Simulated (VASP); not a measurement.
Input of a VASP 6.6.1 run:

File INCAR:

```
SYSTEM = TiNi
PREC = Accurate
ENCUT = 520
EDIFF = 1E-7
ISMEAR = 0
SIGMA = 0.1
LREAL = .False.
LASPH = .True.
NELM = 100
ALGO = Normal
ISIF = 2
LWAVE = .False.
LCHARG = .False.
GGA = PE
NBANDS = 18
```

File KPOINTS:

```
Automatic mesh
0
Gamma
  14 14 14
  0 0 0
```

The input POSCAR:

```
TiNi
1.0
    3.0111490561      0.0000000000      0.0000000000
    0.0000000000      3.0111490561      0.0000000000
    0.0000000000      0.0000000000      3.0111490561
Ti Ni
1 1
Direct
    0.5000000000      0.5000000000      0.5000000000
    0.0000000000      0.0000000000      0.0000000000
```

Potentials or basis: VASP PAW PBE potentials, release 64 (Ti_sv, Ni).

Run with:

```sh
$ cat potpaw_PBE.64/Ti_sv/POTCAR potpaw_PBE.64/Ni/POTCAR > POTCAR
$ mpirun -np 1 vasp_std > vasp.out
```

Q: Estimate the band gap on the k mesh.

A: None (metal or under the smearing width).

Q: Predict the pressure.

A: -0.1 GPa.

Spin polarisation is off, so any magnetic state and its effect on volume and gap are missing.

Run time: the PBE single point behind this (2 atoms in its input) took 24 s on one MPI rank of Intel Xeon Platinum 8488C (Sapphire Rapids). The host was shared, so the time is rough.
